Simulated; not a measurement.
AgB2 as a strained film

The calculation used an electronic-structure code, DFT PBE, scalar-relativistic, plane waves, PAW. Settings: 420 eV cutoff, 18×18×10 k-mesh, Gaussian smearing of 0.10 eV, no spin polarisation.

Starting point, cell and atoms relaxed:

```
CELL_PARAMETERS angstrom
3.02230 0.00000 0.00000
-1.51115 2.61739 0.00000
0.00000 0.00000 4.05805
ATOMIC_POSITIONS crystal
Ag 0.00000 0.00000 0.00000
B 0.33333 0.66667 0.50000
B 0.66667 0.33333 0.50000
```

The a-b plane is strained alike in both directions, as on a substrate, while c and the atoms relax within the symmetry that the strain leaves. Stress is positive in compression; energies are free energies at the smearing used, per atom. In a metal the modulus and the response of c depend on the k mesh and the smearing, and in simple metals such as Al they can be off by tens of per cent.

```csv
strain (%),c (Å),σ in plane (GPa),ΔE (meV/atom)
-3.0,4.1404,14.31,27.29
-2.0,4.1112,9.16,11.78
-1.0,4.0845,4.36,2.84
+0.0,4.0580,-0.03,0.00
+1.0,4.0304,-4.00,2.73
+2.0,4.0034,-7.65,10.59
+3.0,3.9757,-10.95,23.15
```

Get the biaxial modulus twice, from the stresses and from the energies of the innermost pair.

From stress: M = −Δσ/Δε = (4.36 − (-4.00)) / 0.020 = 418 GPa. Two in-plane directions each store σε/2, so the energy density is Mε²: M = (mean ΔE)/(V ε²) = 2.79 meV / (10.700 Å³ × 0.010²) × 0.16022 GPa Å³/meV = 417 GPa. The two agree.

How well does Mε², with M from the stresses, predict the outermost points?

25.1 meV predicted against 27.3 computed at -3.0 %; 25.1 meV predicted against 23.1 computed at +3.0 %. Compression costs more than stretching, the usual sign of bonds that stiffen as they shorten.

How does c respond, and up to what thickness can a film with 1 % or 2 % misfit stay coherent on a thick substrate?

c answers with ε_c = −0.67 ε. In an isotropic solid that ratio is 2ν/(1 − ν), so ν = r/(2 + r) = 0.25. A film of thickness h stores Mε²h per area, 41.8 mJ/m² per nm at 1 %. The Matthews–Blakeslee balance for pure edge misfit dislocations, h = b/(8πf(1 + ν)) × (ln(h/b) + 1), with b taken as the in-plane vector a = 3.02 Å, solved by iteration, gives 3.2 nm at f = 1 % and 1.1 nm at 2 %. This is an isotropic estimate in which the moduli cancel; the real Burgers vector, glide system, anisotropy and slow kinetics can shift it by a factor of a few, mostly upward.

Wall time of the runs with 3 atoms in the input, where recorded: PBE single point, 7.2 s; PBE cell relaxation (6 runs), 6.4 to 9.3 s each. They ran on one thread (processor not recorded). This isn't a like-for-like benchmark. The program was a development build.
